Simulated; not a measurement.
Input of a run:

input.yaml

```yaml
crystal:
  lattice:
    - [2.9351665953, 0.0, 0.0]
    - [-1.4675832977, 2.5419288359, 0.0]
    - [0.0, 0.0, 4.69690505]
  atoms:
    - { symbol: Au, position: [0.6666666667, 0.3333333333, 0.0] }
    - { symbol: Ag, position: [0.0, 0.0, 0.5] }
kpoints:
  mp_grid: { grid: [10, 10, 6] }
scf:
  occupations: { method: fermi_dirac, width: 0.05 }
hamiltonian:
  xc: pbesol
  pseudopotentials: { kind: all_electron, lapw: { basis_error: 0.001 } }
output:
  forces: true
  stress: true
  eigenvalues: true
  populations: true
```

Potentials or basis: all-electron LAPW, scalar-relativistic.

Run with:

```bash
$ dft run input.yaml --threads 1 --pin off --max-ram 3072MiB --backend cpu --events-out ev --progress --plain --runs-dir out
```

Task: What does it give for the band gap on the k mesh?

Result: None (metal or under the smearing width).

Task: What does it give for the pressure?

Result: -4.9 GPa.

Stress tensor (GPa, compression positive):
```
-5.55  0.00  0.00
 0.00 -5.55  0.00
 0.00  0.00 -3.55
```

Spin-orbit coupling is left out, which matters for the levels of Au.

Cost: the PBEsol single point behind this (2 atoms in its input) took 32 s on one thread of Arm Neoverse V2, with a peak memory of 0.38 GiB. The host was shared with other jobs. The program was a development build.
